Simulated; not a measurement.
## A series in volume scale on MgO

Free energy against uniform scaling of the volume at fixed shape and fractions; periodic cell, basis, potentials, k mesh and filling as listed. The results are calculated, by an electronic-structure code.

The cell before it is scaled or strained (space group P6_3/mmc, No. 194):
```
cell vectors (Å)
   3.4864     0.0000     0.0000
  -1.7432     3.0193     0.0000
   0.0000     0.0000     4.1780
atoms (fractions of the cell vectors)
Mg  0.66667  0.33333  0.75000
Mg  0.33333  0.66667  0.25000
O   0.66667  0.33333  0.25000
O   0.33333  0.66667  0.75000
```

Settings of every row: functional PBEsol; dispersion none; potentials PAW; wave cutoff 500 eV; density cutoff 2000 eV; k mesh 6x6x6; k shift 0x0x0; occupations fixed; smearing width 0 eV; spin none.

Limits: the cell comes from a prototype or a list of computed structures and needn't be the stable phase.

| row | volume scale | V (Å³/atom) | energy above lowest point (meV/atom) |
| --- | --- | --- | --- |
| 1 | 0.9 | 9.895 | 62.9 |
| 2 | 0.925 | 10.17 | 35.4 |
| 3 | 0.95 | 10.445 | 16.5 |
| 4 | 0.975 | 10.72 | 4.9 |
| 5 | 1 | 10.995 | 0 |
| 6 | 1.025 | 11.27 | ? |
| 7 | 1.05 | 11.545 | 6.8 |
| 8 | 1.075 | 11.82 | 17.2 |
| 9 | 1.1 | 12.094 | 31.7 |

Question: what energy above lowest point should row 6 give?

Worked fit of energy above lowest point. Take u = (V_r/V)^(2/3) − 1 with V_r = 10.857 Å³ an atom, which is twice the finite (Eulerian) strain; such expansions in the strain, on which the Birch-Murnaghan equation of state is built, carry the rest volume and the bulk modulus. The shown rows have u = 0.06381, 0.04454, 0.02613, 0.0085, -0.00839, -0.04013, -0.05508, -0.06941. Least squares give energy above lowest point = 1.69 + 292.6 × u + 10441 × u² meV/atom; a straight line predicts inner rows, each left out in turn, worse (root mean square 16 against 0.052 meV/atom). All shown rows lie on it to the printed digit. Its lowest point lies at u = -0.0140, or V = 11.09 Å³ an atom, and the curvature there gives the bulk modulus at fixed shape and fractions, B = (4/9)(1 + u)² E″(u)/V = 130 GPa. Letting shape and atoms relax would as a rule lower it, by much in layered, chain or molecular crystals. The withheld row has u = -0.02458, so the fit gives 1.69 + 292.6 × (-0.02458) + 10441 × (-0.02458)² = 0.8 meV/atom.

The calculation gave 0.8 meV/atom. The fit meets it to the printed digit.

Timing: 9 timed runs behind this (inputs of 4 atoms) took 0.8 to 0.91 s of wall time each (median 0.84 s), on one thread of Arm Neoverse V2. The hosts were shared with other jobs. The program was a development build.
